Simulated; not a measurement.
Geometry optimisation: input, command and trajectory.

```yaml
crystal:
  lattice:
    - [3.8890168148, 0.0, 0.0]
    - [-1.9445084074, 3.3679873573, 0.0]
    - [0.0, 0.0, 6.3753038751]
  atoms:
    - { symbol: Mn, position: [0.0, 0.0, 0.0], spin: 4.98 }
    - { symbol: Br, position: [0.3333333295, 0.6666666705, 0.2336648698] }
    - { symbol: Br, position: [0.6666666705, 0.3333333295, 0.7663351302] }
basis:
  ecutwfc: 500
kpoints:
  mp_grid: { grid: [6, 6, 4] }
hamiltonian:
  xc: r2scan
scf:
  occupations: { method: gaussian, width: 0.02 }
output:
  forces: true
  stress: true
  eigenvalues: true
  populations: true
magnetization:
  spin_polarized: true
relax:
  adjacent_minimum: "off"
  f_tol: 0.008
  max_steps: 40
  cell: { stress_tol: 0.015, fix: [c, angles] }
```

```bash
dft run input.yaml --threads 1 --pin off --max-ram 2560MiB --backend cpu --events-out ev --progress --plain --runs-dir out
```

Theory: DFT r2SCAN, scalar-relativistic, plane waves, PAW.

Of 5 frames 4 are shown, positions in Å and forces in eV/Å; the SCF threshold varies from step to step. Steps run on the plane waves of an earlier cell, with a Pulay correction in the pressure. The basis is chosen afresh for the last frame, the zero of the energies, and at times for earlier ones too; energy and pressure can step there, also at an unchanged geometry. Where two frames share a geometry here, they differ by under 2 meV/atom and 0.3 GPa. The mark taken_back stands on steps that the optimiser undid.

```xyz
3
Lattice="3.8890 0.0000 0.0000 -1.9445 3.3680 0.0000 0.0000 0.0000 6.3753" Properties=species:S:1:pos:R:3:forces:R:3 pbc="T T T" step=1 free_energy_over_end_meV_per_atom=0.26 pressure_GPa=0.07
Mn    0.0000    0.0000    0.0000    0.0000    0.0000    0.0000
Br    0.0000    2.2453    1.4897    0.0000    0.0000    0.0446
Br    1.9445    1.1227    4.8856    0.0000    0.0000   -0.0446
3
Lattice="3.8654 0.0000 0.0000 -1.9327 3.3475 0.0000 0.0000 0.0000 6.3753" Properties=species:S:1:pos:R:3:forces:R:3 pbc="T T T" step=2 free_energy_over_end_meV_per_atom=0.43 pressure_GPa=-0.10 taken_back
Mn    0.0000    0.0000    0.0000    0.0000    0.0000    0.0000
Br    0.0000    2.2317    1.5201    0.0000    0.0000   -0.0941
Br    1.9327    1.1158    4.8552    0.0000    0.0000    0.0941
3
Lattice="3.8770 0.0000 0.0000 -1.9385 3.3576 0.0000 0.0000 0.0000 6.3753" Properties=species:S:1:pos:R:3:forces:R:3 pbc="T T T" step=3 free_energy_over_end_meV_per_atom=-0.05 pressure_GPa=0.06
Mn    0.0000    0.0000    0.0000    0.0000    0.0000    0.0000
Br    0.0000    2.2384    1.5019    0.0000    0.0000   -0.0046
Br    1.9385    1.1192    4.8734    0.0000    0.0000    0.0046
3
Lattice="3.8755 0.0000 0.0000 -1.9378 3.3563 0.0000 0.0000 0.0000 6.3753" Properties=species:S:1:pos:R:3:forces:R:3 pbc="T T T" step=5 free_energy_over_end_meV_per_atom=0.00 pressure_GPa=0.09
Mn    0.0000    0.0000    0.0000    0.0000    0.0000    0.0000
Br    0.0000    2.2375    1.5018    0.0000    0.0000    0.0001
Br    1.9378    1.1188    4.8735    0.0000    0.0000   -0.0001
```

It took 2 min on 1 thread of Intel(R) Xeon(R) Platinum 8259CL CPU @ 2.50GHz (Skylake/Cascade Lake) (shared host), peak memory 0.73 GiB.

The state reached may not be the lowest one. The cell holds one magnetic atom, so it can only be ferromagnetic; an antiferromagnetic order may lie lower. The cell holds layers, and r2SCAN describes their binding at middle range but leaves out its long-range dispersion part.